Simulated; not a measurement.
# CaMg2 (P-3m1): phonons with PBE

Aim: the phonons of CaMg2 with PBE.

Everything below comes from runs of the program. Logs are shortened: lines on timing, memory, paths and dates and some standing lists are left out, and cuts for length are marked.

## Step 1: The crystal as given

Symmetry: P-3m1, No. 164, trigonal system. Conventional cell: a = 3.445 Å, b = 3.445 Å, c = 16.887 Å, α = 90.00°, β = 90.00°, γ = 120.00°. Around Ca (site symmetry 3m) lie 9 Ca at 3.45 to 3.79 Å and 3 Mg at 3.50 Å. Mg (site symmetry 3m) has 9 Mg at 3.30 to 3.45 Å and 3 Ca at 3.50 Å as nearest neighbours. Mg (site symmetry 3m) has 12 Mg at 3.30 to 3.45 Å as nearest neighbours.

The cell comes from a database or a generator and needn't be the stable form of this composition.

## Step 2: Phonons, PBE

File input.yaml:

```yaml
crystal:
  lattice:
    - [3.4450743447, 0.0, 0.0]
    - [-1.7225371724, 2.9835219005, 0.0]
    - [0.0, 0.0, 16.887299]
  atoms:
    - { symbol: Ca, position: [0.3333333333, 0.6666666667, 0.904433] }
    - { symbol: Ca, position: [0.6666666667, 0.3333333333, 0.095567] }
    - { symbol: Mg, position: [0.6666666667, 0.3333333333, 0.734013] }
    - { symbol: Mg, position: [0.3333333333, 0.6666666667, 0.577986] }
    - { symbol: Mg, position: [0.6666666667, 0.3333333333, 0.422014] }
    - { symbol: Mg, position: [0.3333333333, 0.6666666667, 0.265987] }
hamiltonian:
  xc: pbe
  pseudopotentials: { kind: paw }
kpoints:
  mp_grid: { grid: [7, 7, 2] }
scf:
  occupations: { method: gaussian, width: 0.05 }
phonons:
  method: dfpt
```

Potentials or basis: built-in PAW.

On the command line:

```sh
$ dft run input.yaml --threads 2 --pin off --max-ram 5632MiB --backend cpu --events-out ev --progress --plain --runs-dir out
```

Output:

```text
Warning: RAYON_NUM_THREADS=2 ignored (pool sized by the plan → 2); use --threads N
Engine: dft, x86_64-unknown-linux-gnu
Pseudopotentials: kind: paw
Pseudopotential: Ca, paw, valence charge 10, recommended cutoff 420 eV (normal), Ca.paw
Pseudopotential: Mg, paw, valence charge 10, recommended cutoff 420 eV (normal), Mg.paw
Functional definition: PBE
  parameter kappa = 0.804
  parameter beta = 0.06672455060314922
  exchange = pbe_x(kappa = kappa, mu = beta*pi^2/3)
  correlation = pbe_c(beta = beta)
Crystal: 6 atoms, lattice volume = 173.575 Å³
Basis set: ecut = 420 eV, 3357 PW (Γ), exchange–correlation on 48×48×240 points (8 copies of the dense FFT grid, shifted against one another)
Bands: 36, of which v1, the nominal top of the filled ones, is band 30 counted from 1 (29 counted from 0)
Symmetry: 12 space group operations
k-points: 32 of 98 (irreducible under 2 space group operations, time reversal used)
Non-local potential: Ca, projectors of the file, l = 0: 3, l = 1: 2, l = 2: 2
Non-local potential: Mg, projectors of the file, l = 0: 3, l = 1: 2, l = 2: 1
PAW form: soft (Blöchl's): semilocal exchange-correlation on the pseudo side does not see the compensation charge
PAW one-centre angular grid: Ca, 110 points (default); XC on 64 Gauss nodes
PAW one-centre angular grid: Mg, 110 points (default); XC on 64 Gauss nodes
Initial density: superposition of atomic densities (neutral atoms: chi_scale 0, normalization atom), corrected by the library's trained network
Initial wavefunctions: pseudopotential atomic-orbital guess
Functional: x = pbe(κ = 0.804, μ = 0.2195149727645171), c = pbe(β = 0.06672455060314922)
SCF iter   1: F=—  HF=-11328.448116 eV  |F-HF|=—  |Δ(HF+E_count)|=         —  Δρ=5.88e-3  dr2=3.37e0  ethr=1.77e-3  ⟨swp⟩=9.5  Hψ=6001  notcnv=0
preconditioner: auto → Kerker (q_TF=auto, 2.286 Å⁻¹)  [metal: Δε(μ)=0.016 eV  Ē_g=3.496 eV  σ=0.050 eV  W_gap=0.18  n_scr=42 (ndim 8)  ℏωp=9.8 eV  f_vac=0.000  D(μ)=4.66/eV (n_scr^D=28)]
SCF iter   2: F=—  HF=-11328.381435 eV  |F-HF|=—  |Δ(HF+E_count)|=   6.67e-2  Δρ=2.93e-3  dr2=8.69e-1  ethr=1.77e-3  ⟨swp⟩=1.0  Hψ=1408  notcnv=0  defer=5
preconditioner: auto → Resta (q_TF=auto, 2.286 Å⁻¹)  ε∞=9.1  [insulator: Δε(μ)=0.062 eV  Ē_g=3.429 eV  σ=0.050 eV  W_gap=0.60  n_scr=42 (ndim 8)  ℏωp=9.8 eV  f_vac=0.000  D(μ)=4.47/eV (n_scr^D=28)  ε∞_Penn≈9.1]
SCF iter   3: F=—  HF=-11328.363015 eV  |F-HF|=—  |Δ(HF+E_count)|=   1.84e-2  Δρ=9.74e-4  dr2=2.74e-2  ethr=1.45e-3  ⟨swp⟩=1.1  Hψ=1119  notcnv=0  defer=7
SCF iter   4: F=—  HF=-11328.361758 eV  |F-HF|=—  |Δ(HF+E_count)|=   1.26e-3  Δρ=4.26e-4  dr2=5.09e-3  ethr=4.56e-5  ⟨swp⟩=1.0  Hψ=1132  notcnv=0  defer=36
SCF iter   5: F=—  HF=-11328.361551 eV  |F-HF|=—  |Δ(HF+E_count)|=   2.08e-4  Δρ=1.07e-4  dr2=4.93e-5  ethr=8.49e-6  ⟨swp⟩=1.1  Hψ=1119  notcnv=0  defer=36
SCF iter   6: F=—  HF=-11328.361547 eV  |F-HF|=—  |Δ(HF+E_count)|=   3.76e-6  Δρ=4.04e-5  dr2=9.68e-6  ethr=8.22e-8  ⟨swp⟩=2.0  Hψ=1953  notcnv=0  defer=36
SCF iter   7: F=—  HF=-11328.361545 eV  |F-HF|=—  |Δ(HF+E_count)|=   1.79e-6  Δρ=8.75e-6  dr2=2.89e-6  ethr=1.61e-8  ⟨swp⟩=2.0  Hψ=1342  notcnv=0  defer=36
SCF iter   8: F=—  HF=-11328.361473 eV  |F-HF|=—  |Δ(HF+E_count)|=   7.16e-5  Δρ=1.45e-6  dr2=2.49e-8  ethr=4.82e-9  ⟨swp⟩=1.2  Hψ=1154  notcnv=0  defer=36
SCF iter   9: F=—  HF=-11328.361473 eV  |F-HF|=—  |Δ(HF+E_count)|=  3.27e-11  Δρ=3.35e-7  dr2=4.34e-9  ethr=4.15e-11  ⟨swp⟩=1.8  Hψ=1164  notcnv=0  defer=36
SCF iter  10: F=—  HF=-11328.361473 eV  |F-HF|=—  |Δ(HF+E_count)|=  1.76e-10  Δρ=9.22e-8  dr2=4.90e-11  ethr=7.23e-12  ⟨swp⟩=1.3  Hψ=1126  notcnv=0  defer=36
SCF iter  11: F=-11328.361473 eV  HF=-11328.361473 eV  |F-HF|=0.00e0  |Δ(HF+E_count)|=  1.82e-12  Δρ=1.77e-8  dr2=2.10e-12  ethr=1.00e-12  ⟨swp⟩=10.7  Hψ=5535  notcnv=0
SCF 1 converged in 11 iterations: F = -11328.361473 eV  dr2 = 2.10e-12
DFPT response loops at Γ: preconditioner auto → Kerker (q_TF=auto, 2.286 Å⁻¹) (partly filled bands, converged f_vac=0.000); β = 1.00, the filter's whole step (`scf.mixing.beta` (0.50) is not read by the response loops under this deck's `scf.mixing.preconditioner`; to damp them name `kerker` or `kerker_dos`, under which they read `scf.mixing.beta`, and type it under 1.00, their step now; both keys bind the ground state too); Broyden in place of MSR1
SCF converged after 11 iterations
Free energy (F): -11328.361473 eV
Harris-Foulkes:  -11328.361473 eV  (|F-HF|=0.00e0)
Internal energy: -11328.358112 eV  (E = F + TS)
E sigma→0 (E₀):  -11328.359793 eV
Entropy (-TS):   -0.003361 eV (-0.560 meV/atom)
Fermi energy:    5.379456 eV
--- Per-component energies (eV) ---
  E_band       = -1780.726493
  E_kinetic    = 852.611596
  E_local      = -8446.238298  (includes V_loc(G=0)·N_el)
  E_nonlocal   = 511.448599
  E_hartree    = 3016.188539
  E_xc         = -385.304778
  E_vxc        = -485.244285  (∫ρ·V_xc dr)
  E_paw        = -2888.429455  (= ΣΔE_a)
  E_vpaw       = -245.681174  (= ΣTr[D̂ρ^β])
  E_aug_tail   = -0.000024  (compensation charges beyond the density's cutoff)
  E_ewald      = -3988.634292
  E_smearing   = -0.003361  (= −TS)
  E_closure    = -0.000000  (closes the sum)
  Σ components = -11328.361473   (vs F -11328.361473, Δ=0.00e0)
--- Band table (eV; the first three rows and the last of 32) ---
  k-point 0: bands = ["-70.9706", "-70.9698", "-70.7759", "-70.7759", "-37.7253", "-37.7230", "-37.7230", "-37.7212", "-37.7212", "-37.7155", "-37.5295", "-37.5295", "-37.5295", "-37.5295", "-37.5230", "-37.5230", "-36.1009", "-36.0902", "-17.1346", "-17.0236", "-16.9623", "-16.9623", "-16.9532", "-16.9532", "-0.7576", "-0.0849", "0.6809", "2.0341", "2.0676", "4.2098", "4.4668", "6.6191", "7.0174", "8.1561", "8.1561", "8.2741"]
  k-point 1: bands = ["-70.9706", "-70.9698", "-70.7759", "-70.7759", "-37.7253", "-37.7230", "-37.7230", "-37.7212", "-37.7212", "-37.7155", "-37.5295", "-37.5295", "-37.5295", "-37.5295", "-37.5230", "-37.5230", "-36.1009", "-36.0902", "-17.1346", "-17.0236", "-16.9623", "-16.9623", "-16.9532", "-16.9532", "-0.7505", "-0.1311", "0.8874", "1.3948", "3.1077", "3.1479", "5.2192", "6.1178", "7.2998", "8.1561", "8.1561", "8.2741"]
  k-point 2: bands = ["-70.9705", "-70.9697", "-70.7758", "-70.7758", "-37.7253", "-37.7249", "-37.7235", "-37.7223", "-37.7215", "-37.7155", "-37.5313", "-37.5313", "-37.5300", "-37.5300", "-37.5228", "-37.5228", "-36.0915", "-36.0818", "-17.1198", "-17.0410", "-17.0249", "-17.0108", "-16.9796", "-16.9686", "-0.4117", "0.2577", "1.0493", "2.3888", "2.4295", "4.6018", "4.6728", "6.7836", "7.1785", "7.6380", "7.8326", "8.4864"]
  k-point 31: bands = ["-70.9699", "-70.9695", "-70.7754", "-70.7754", "-37.7307", "-37.7298", "-37.7261", "-37.7239", "-37.7207", "-37.7165", "-37.5370", "-37.5370", "-37.5324", "-37.5324", "-37.5221", "-37.5221", "-36.0564", "-36.0515", "-17.2642", "-17.2547", "-17.0737", "-17.0605", "-17.0461", "-16.9983", "1.6355", "2.2507", "3.1859", "3.8436", "4.8122", "5.3368", "6.0331", "6.1641", "6.3224", "6.9016", "6.9659", "7.1187"]
--- Phonons (Γ-DFPT): 6 representative perturbations + reference, on 32 of 98 k-points (Σ response iterations 19) ---
  k mesh reduced under 2 symmetry operations, with k and −k counted as one. Each operation leaves every solved perturbation unchanged. A smaller set is not used because it would not reduce the number of displacements times k-points to solve
  ASR residual: 7.577e-5 → 0.000e0 eV/Å²; symmetrization residual: 1.407e-5 eV/Å²
  ASR residual per site (eV/Å²): 7.58e-5 7.58e-5 2.25e-5 1.90e-5 1.90e-5 2.25e-5
  Γ frequencies (cm⁻¹): 0.00 0.00 0.00 47.81 47.81 50.74 50.74 81.42 81.42 95.51 95.51 106.68 106.68 111.86 116.74 180.52 194.56 218.93
  non-analytic LO–TO correction: not included (Born effective charges unavailable; polar crystals: no LO–TO splitting at Γ)
```

Wall time 55 s (2 threads of Intel Xeon Platinum 8488C (Sapphire Rapids), shared host); peak memory 0.98 GiB.

Results:

* Free energy: -11328.3615 eV
* Band gap on the k mesh: none (metal or under the smearing width)
* Highest phonon frequency at Γ: 219 cm⁻¹

Phonon frequencies in cm⁻¹ (negative: imaginary):
```tsv
q point	frequencies
(0.000, 0.000, 0.000)	0 0 0 48 48 51 51 81 81 96 96 107 107 112 117 181 195 219
```
